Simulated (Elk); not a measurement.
## CuI at several volumes, all electrons

```
CELL_PARAMETERS angstrom
4.09020 0.00000 0.00000
0.00000 4.09020 0.00000
0.00000 0.00000 6.55146
ATOMIC_POSITIONS crystal
Cu 0.50000 0.50000 0.00000
Cu 0.00000 0.00000 0.00000
I 0.50000 0.00000 0.25697
I 0.00000 0.50000 0.74303
```

Atoms are numbered in the order listed.

The cell is the one relaxed in the Materials Project (mp-22863), not relaxed further here; entries there can be hypothetical.

Spin–orbit coupling is left out, though it moves levels of the heavy atoms by tenths of an eV or more.

Computed with DFT, PBE, all-electron APW+lo, Dirac cores, scalar-relativistic bands in Elk 11.2.3 with local patches.

Sampling and basis: a Γ-centred 7×7×4 k mesh, Fermi–Dirac smearing of 0.0136 eV, R·Kmax = 8 on the mean sphere radius, lmax = 10, no spin polarisation; no run of a second program bears this one out, and levels, gaps and moments can depend on Elk's basis and start.

Sphere radii are held at Cu 2.21, I 2.39 bohr in all runs.

```json
{"run": "V/V(cell) = 0.94", "gap on the k mesh (eV)": "1.71", "sphere charge Cu1 (e)": "27.831", "Vzz Cu1 (10²¹ V/m²)": "-0.65", "sphere charge I3 (e)": "50.306", "Vzz I3 (10²¹ V/m²)": "?"}
{"run": "V/V(cell) = 0.96", "gap on the k mesh (eV)": "1.67", "sphere charge Cu1 (e)": "27.812", "Vzz Cu1 (10²¹ V/m²)": "-0.63", "sphere charge I3 (e)": "50.296", "Vzz I3 (10²¹ V/m²)": "13.04"}
{"run": "V/V(cell) = 0.98", "gap on the k mesh (eV)": "1.63", "sphere charge Cu1 (e)": "27.795", "Vzz Cu1 (10²¹ V/m²)": "-0.62", "sphere charge I3 (e)": "50.286", "Vzz I3 (10²¹ V/m²)": "13.12"}
{"run": "V/V(cell) = 0.99", "gap on the k mesh (eV)": "1.61", "sphere charge Cu1 (e)": "27.786", "Vzz Cu1 (10²¹ V/m²)": "-0.61", "sphere charge I3 (e)": "50.282", "Vzz I3 (10²¹ V/m²)": "13.15"}
{"run": "V/V(cell) = 1", "gap on the k mesh (eV)": "1.59", "sphere charge Cu1 (e)": "27.779", "Vzz Cu1 (10²¹ V/m²)": "-0.60", "sphere charge I3 (e)": "50.277", "Vzz I3 (10²¹ V/m²)": "13.19"}
{"run": "V/V(cell) = 1.01", "gap on the k mesh (eV)": "1.58", "sphere charge Cu1 (e)": "27.771", "Vzz Cu1 (10²¹ V/m²)": "-0.60", "sphere charge I3 (e)": "50.273", "Vzz I3 (10²¹ V/m²)": "13.23"}
{"run": "V/V(cell) = 1.02", "gap on the k mesh (eV)": "1.56", "sphere charge Cu1 (e)": "27.763", "Vzz Cu1 (10²¹ V/m²)": "-0.59", "sphere charge I3 (e)": "50.269", "Vzz I3 (10²¹ V/m²)": "13.26"}
{"run": "V/V(cell) = 1.04", "gap on the k mesh (eV)": "1.53", "sphere charge Cu1 (e)": "27.749", "Vzz Cu1 (10²¹ V/m²)": "-0.58", "sphere charge I3 (e)": "50.262", "Vzz I3 (10²¹ V/m²)": "13.33"}
{"run": "V/V(cell) = 1.06", "gap on the k mesh (eV)": "1.50", "sphere charge Cu1 (e)": "27.736", "Vzz Cu1 (10²¹ V/m²)": "-0.57", "sphere charge I3 (e)": "50.255", "Vzz I3 (10²¹ V/m²)": "13.40"}
```

Task: What belongs in the row "V/V(cell) = 0.94", column "Vzz I3 (10²¹ V/m²)"?

Result: 12.95.

Time and hardware: 9 timed runs behind this (inputs of 4 atoms) needed 80 s to 4.4 min of wall time each (median 1.9 min), on one thread of various Arm Neoverse and Intel Xeon processors. Launch command: `OMP_NUM_THREADS=1 elk`. The hosts were shared with other jobs, which can slow a run.
